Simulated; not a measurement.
**Straining YTe**

All numbers below come from DFT PBE, scalar-relativistic, plane waves, PAW. Settings: 420 eV cutoff, 10×10×8 k-mesh, Gaussian smearing of 0.10 eV, no spin polarisation.

Starting point, cell and atoms relaxed:

```yaml
crystal:
  lattice:
    - [3.08400, 3.08400, 0.00000]
    - [-3.08400, 3.08400, 0.00000]
    - [0.00000, 0.00000, 6.16800]
  atoms:
    - { symbol: Y, position: [0.00000, 0.00000, 0.00000] }
    - { symbol: Y, position: [0.50000, 0.50000, 0.50000] }
    - { symbol: Te, position: [0.50000, 0.50000, 0.00000] }
    - { symbol: Te, position: [0.00000, 0.00000, 0.50000] }
```

Deformation: shear that moves c along a by the strain times its height over the a-b plane, the cell held and the atoms relaxed, all within the symmetry that the strain leaves. Energies are extrapolated to zero smearing. On this cell's mesh the reference holds a stress of up to 0.13 GPa.

Q: Give the structure at +4.5 %.

A:
```yaml
crystal:
  lattice:
    - [3.08400, 3.08400, 0.00000]
    - [-3.08400, 3.08400, 0.00000]
    - [0.19626, 0.19626, 6.16800]
  atoms:
    - { symbol: Y, position: [0.00000, 0.00000, 0.00000] }
    - { symbol: Y, position: [0.50000, 0.50000, 0.50000] }
    - { symbol: Te, position: [0.50000, 0.50000, 0.00000] }
    - { symbol: Te, position: [0.00000, 0.00000, 0.50000] }
```
Space group C2/m (12), 1.6 meV/atom over the relaxed crystal.

Timing: 6 of the runs behind this (PBE single point; inputs of 4 atoms) took 31 to 58 s of wall time each (median 54 s), on one thread (processor not recorded). Launch command: `dft run input.yaml --threads 1 --pin off --max-ram 1331MiB --backend cpu --events-out ev --progress --plain --runs-dir out`. The program was a development build.
